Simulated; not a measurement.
Runs of the program on Ta2O5. It takes space group P2/m (No. 10, monoclinic). The conventional cell has a = 3.841 Å, b = 3.863 Å, c = 6.778 Å, α = 90.00°, β = 105.57°, γ = 90.00°. Ta (site symmetry m) is surrounded by 5 O at 1.90 to 2.00 Å. O (site symmetry 2/m) has 2 Ta at 1.90 Å as nearest neighbours. O (site symmetry m) has 3 Ta at 1.98 to 2.21 Å as nearest neighbours. O (site symmetry m) is surrounded by 2 Ta at 1.93 Å. The cell comes from a database or a generator and needn't be the stable form of this composition.

| level | U | hubbard projectors | double counting | gap on the mesh (eV) | pressure (GPa) | largest force (eV/Å) |
| --- | --- | --- | --- | --- | --- | --- |
| PBE+U | Ta d U = 2 eV | ortho-atomic (the default) | fll (the default) | 2.62 | 5.1 | (c) |
| PBE+U | Ta d U = 4 eV | ortho-atomic (the default) | fll (the default) | (b) | 6.1 | 0.07 |
| PBE+U | Ta d U = 8 eV | ortho-atomic (the default) | fll (the default) | 3.55 | (a) | 0.20 |
| PBE | - | - | - | 2.39 | 4.2 | 0.06 |
| PBE+U | Ta d U = 5 eV | ortho-atomic (the default) | fll (the default) | 3.03 | 6.6 | 0.10 |

Alike in all rows: task density of states; potentials or basis built-in PAW; no spin polarisation; cell as given; k mesh 5 × 5 × 3; cutoff (eV) 420; smearing fermi-dirac 0.05 eV.

Problem. Estimate the missing entries.

Solution. (a) 8.5; (b) 2.88; (c) 0.02.

Caveats: odd divisions of the mesh miss points on the zone boundary, where band edges often lie, so the gap on the mesh can be too wide; spin-orbit coupling is left out, which moves the levels of the heavy elements; the density of states is complete only up to the lowest level of the last band computed.

A k mesh can miss the band edges, and the runs leave out spin-orbit coupling on Ta.

Time and hardware: 5 timed runs behind this (inputs of 7 atoms) took 4.8 to 6 s of wall time each (median 5.9 s), on 4 threads of Arm Neoverse V1. Launch command: `dft run input.yaml --threads 4 --pin off --max-ram 11264MiB --backend cpu --events-out ev --progress --plain --runs-dir out`. The hosts were shared with other jobs. The program was a development build.
